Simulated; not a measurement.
## Energy landscape near a NbAl3 structure

Level of theory: DFT PBE, scalar-relativistic, plane waves, PAW.

Settings: cutoff 420 eV, Γ-centred mesh 16×16×16 on the computed 4-atom cell, Gaussian smearing of 0.10 eV; no spin polarisation.

Reference cell:

```yaml
crystal:
  lattice:
    - [-1.91698, 1.91698, 4.29245]
    - [1.91698, -1.91698, 4.29245]
    - [1.91698, 1.91698, -4.29245]
  atoms:
    - { symbol: Al, position: [0.50000, 0.50000, 0.00000] }
    - { symbol: Al, position: [0.75000, 0.25000, 0.50000] }
    - { symbol: Al, position: [0.25000, 0.75000, 0.50000] }
    - { symbol: Nb, position: [0.00000, 0.00000, 0.00000] }
```

Each variant moves atoms of this cell by the vectors given, if any (Å), and then applies a symmetric strain (tensor components, Cartesian axes). The reference cell isn't relaxed at this level. Energies are per atom at zero smearing, counted from the lowest variant. Pressure is positive in compression.

1. strain (xx yy zz yz xz xy, %) -2.03 -2.03 0.97 0.00 0.00 0.00
2. strain (xx yy zz yz xz xy, %) -1.08 -1.08 1.92 0.00 0.00 0.00
3. strain (xx yy zz yz xz xy, %) 3.00 3.00 6.00 0.00 0.00 0.00; moves: Al1 (0.000, 0.000, 0.134); Al2 (0.000, 0.000, -0.097); Al3 (0.000, 0.000, -0.097); Nb4 (0.000, 0.000, 0.059)

```json
{"result": "A", "ΔE (meV/atom)": "13.0", "P (GPa)": "6.74", "largest force (eV/Å)": "0.00"}
{"result": "B", "ΔE (meV/atom)": "0.0", "P (GPa)": "2.59", "largest force (eV/Å)": "0.00"}
{"result": "C", "ΔE (meV/atom)": "90.8", "P (GPa)": "-8.95", "largest force (eV/Å)": "0.81"}
```

Problem. Which variant gave which result?

Solution. A is 1, B is 2, C is 3. The pressure falls as the cell grows: from the smallest volume to the largest the variants are 1, 2, 3.

Run times: 3 timed runs behind this (PBE single point; inputs of 4 atoms) needed 24 to 60 s of wall time each, on one thread (processor not recorded). Launch command: `dft run input.yaml --threads 1 --pin off --max-ram 1331MiB --backend cpu --events-out ev --progress --plain --runs-dir out`. The program was a development build.
